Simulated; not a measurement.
Runs of the program on Ge. It takes space group I4_1/amd (No. 141, tetragonal). Conventional cell: a = 5.149 Å, b = 5.149 Å, c = 2.795 Å, α = 90.00°, β = 90.00°, γ = 90.00°. Around Ge (site symmetry -4m2) lie 6 Ge at 2.67 to 2.79 Å. This isn't the form of Ge at room conditions, which is diamond.

```csv
task,level,cell,cutoff (eV),pressure (GPa),relaxed volume (Å³/atom)
relaxation of cell and atoms,PBEsol,relaxed,-,0.0,18.39
relaxation of cell and atoms,PBEsol+D4,relaxed,-,0.0,17.95
band structure,r2SCAN,as given,254,0.6,-
relaxation of cell and atoms,RPBE+D4,relaxed,-,0.0,18.22
relaxation of cell and atoms,RPBE,relaxed,-,0.0,19.82
relaxation of cell and atoms,revPBE,relaxed,-,0.0,(c)
band structure,revPBE,as given,254,(b),-
relaxation of cell and atoms,revPBE+D4,relaxed,-,0.0,(a)
```

Alike in all rows: potentials or basis all-electron LAPW, scalar-relativistic; no spin polarisation; k mesh 11 × 11 × 11; smearing fermi-dirac 0.05 eV; basis error allowed 0.001 eV/atom.

Question: Estimate the missing entries.

Answer: (a) 18.33; (b) 4.5; (c) 19.68.

Runs at the PBE level aren't shown here.

Time and hardware: 8 timed runs behind this (inputs of 2 atoms) took 21 to 91 s of wall time each (median 47 s), on one thread of various AMD EPYC, Arm Neoverse and Intel Xeon processors. Among them: revPBE band structure, 21 s; revPBE cell relaxation, 91 s. Each time covers all that its run computed. The hosts were shared, and the program was a development build.
